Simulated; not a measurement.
BiPt:

```
Bi Pt
1.0
     4.31500    0.00000    0.00000
    -2.15750    3.73690    0.00000
     0.00000    0.00000    5.49000
Bi Pt
2 2
Direct
  0.66667 0.33333 0.75000
  0.33333 0.66667 0.25000
  0.00000 0.00000 0.50000
  0.00000 0.00000 0.00000
```

Program: an electronic-structure code. Alike in all runs: task band structure; potentials or basis all-electron LAPW, scalar-relativistic; no spin polarisation; cell as given; k mesh 7 × 7 × 5; cutoff (eV) 257; smearing fermi-dirac 0.05 eV; basis error allowed 0.002 eV/atom.

Q: Order these runs on this cell by their pressure, lowest first.
A. level PBEsol
B. level r2SCAN
C. level LDA

A: C (-0.2 GPa), A (2.6 GPa), B (5.1 GPa).

Cost: 3 timed runs behind this (inputs of 4 atoms) took 84 s to 1.8 min of wall time each, on 2 threads of Intel Xeon at 2.5 GHz (Skylake/Cascade Lake). The hosts were shared, and the program was a development build.
